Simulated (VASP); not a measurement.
Crystal: CdAg.

```xyz
2
Lattice="3.3527 0.0000 0.0000 0.0000 3.3527 0.0000 0.0000 0.0000 3.3527" Properties=species:S:1:pos:R:3 pbc="T T T"
Cd    1.6764    1.6764    1.6764
Ag    0.0000    0.0000    0.0000
```

The cell comes from a database or a generator and needn't be the stable form of this composition.

```yaml
Program: VASP 6.6.1
Task: relaxation of cell and atoms
Functional: PBE
Potentials_or_basis: VASP PAW PBE potentials, release 64 (Cd, Ag)
Cutoff: 600 eV
k_mesh: 16 × 16 × 16
Occupations: gaussian, width 0.1 eV
Spin: no spin polarisation
```

At the start: pressure 2.7 GPa; volume 18.84 Å³/atom.

Task: Where does the relaxation end?

Result: Over 3 steps the energy falls by 5.0 meV/atom and the volume is 19.47 Å³/atom (+3.3 %); space group Pm-3m (No. 221, to 0.05 Å).

Step by step:
```csv
step,energy change (eV),largest force (eV/Å),pressure (GPa),volume (Å³)
1,0.0000,0.0000,2.65,37.69
2,-0.0088,0.0000,-0.87,39.41
3,-0.0101,0.0000,-0.02,38.94
```

Final structure:
```yaml
crystal:
  lattice:
    - [3.38960, 0.00000, 0.00000]
    - [0.00000, 3.38960, 0.00000]
    - [0.00000, 0.00000, 3.38960]
  atoms:
    - { symbol: Cd, position: [0.50000, 0.50000, 0.50000] }
    - { symbol: Ag, position: [0.00000, 0.00000, 0.00000] }
```

The PBE cell relaxation behind this (2 atoms in its input) took 1.9 min (wall time) on one MPI rank of AMD EPYC 9R45 (Zen 5). Launch command: `mpirun -np 1 vasp_std > vasp.out`. The host was shared with other jobs, which can slow a run.
